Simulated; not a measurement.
# W3N4: straining the crystal, equal strain of all cell vectors

One table from this session's results is given with a row withheld; the runs are named, their logs left out.

Computed with an electronic-structure code (DFT PBEsol, scalar-relativistic, plane waves, PAW, unless a step's input says otherwise).

4 further runs of the same task are left out: 4 set aside as unsound or not needed.

### The starting structure

The structure is cubic, space group Pm-3m (No. 221). Conventional cell: a = 4.180 Å, b = 4.180 Å, c = 4.180 Å, α = 90.00°, β = 90.00°, γ = 90.00°. W (site symmetry 4/mmm) is surrounded by 6 N at 2.09 Å. N (site symmetry m-3m) has 6 W at 2.09 Å in its first shell of neighbours. N (site symmetry 4/mmm) has 4 W at 2.09 Å in its first shell of neighbours.

As a file:

```xyz
7
Lattice="4.1799 0.0000 0.0000 0.0000 4.1799 0.0000 0.0000 0.0000 4.1799" Properties=species:S:1:pos:R:3 pbc="T T T"
W     2.0899    2.0899    0.0000
W     0.0000    2.0899    2.0899
W     2.0899    0.0000    2.0899
N     2.0899    2.0899    2.0899
N     2.0899    0.0000    0.0000
N     0.0000    2.0899    0.0000
N     0.0000    0.0000    2.0899
```

This cell was relaxed beforehand with the same method: volume 10.43 Å³/atom, gap on the mesh none (metal).

Set-up of the first run:

Input file input.yaml:

```yaml
crystal:
  lattice:
    - [4.1798687704, 0.0, 0.0]
    - [0.0, 4.1798687704, 0.0]
    - [0.0, 0.0, 4.1798687704]
  atoms:
    - { symbol: W, position: [0.5, 0.5, 0.0] }
    - { symbol: W, position: [0.0, 0.5, 0.5] }
    - { symbol: W, position: [0.5, 0.0, 0.5] }
    - { symbol: "N", position: [0.5, 0.5, 0.5] }
    - { symbol: "N", position: [0.5, 0.0, 0.0] }
    - { symbol: "N", position: [0.0, 0.5, 0.0] }
    - { symbol: "N", position: [0.0, 0.0, 0.5] }
basis:
  ecutwfc: 420
kpoints:
  mp_grid: { grid: [8, 8, 8] }
hamiltonian:
  xc: pbesol
scf:
  occupations: { method: gaussian, width: 0.1 }
output:
  forces: true
  stress: true
  eigenvalues: true
```

Started as:

```console
dft run input.yaml --threads 2 --pin off --max-ram 5120MiB --backend cpu --events-out ev --progress --plain --runs-dir out
```

Among the steps run: Reference cell for the strains; The cell strained by -1.0 %; The cell strained by +1.0 %; The cell strained by -2.0 %; The cell strained by +2.0 %.

One table of the session follows, with a row left open; its other results are not shown here.

It belongs to the step «Energy and stress against strain (a metal throughout)». Lengths are those of the vectors of the cell that was run; stresses in GPa:

```
strain (%)  ΔE (meV/atom)  a (Å)  b (Å)  c (Å)
      -2.0           46.8  4.096  4.096  4.096
      -1.0           11.3  4.138  4.138  4.138
      +0.0            0.0  4.180  4.180  4.180
      +1.0              ?      ?      ?      ?
      +2.0           40.9  4.263  4.263  4.263
```

**Question.** Estimate the row for strain (%) = +1.0.

Worked estimate for «ΔE (meV/atom)». A straight line through the neighbours (0.0, 0.0) and (2.0, 40.9) gives 0.0 + (40.9 − 0.0) × (1.0 − 0.0) / (2.0 − 0.0) = 20.4; a parabola fitted to 3 rows on both sides gives 9.9.

**Answer.** ΔE (meV/atom): 10.6; a (Å): 4.222; b (Å): 4.222; c (Å): 4.222. In «ΔE (meV/atom)» the line misses by +9.8 and the parabola by -0.7.

ΔE is over the unstrained cell. Stress in GPa, positive in compression, on the Cartesian axes of the input. 

Wall-clock times with 7 atoms in the input: PBEsol single point (5 runs), 2.3 to 3.8 s each on 2 threads of Arm Neoverse V2; PBEsol cell relaxation, 14 s on 2 threads of Arm Neoverse V1. Each time covers all that its run computed. The hosts were shared, so the times are rough. The program was a development build.
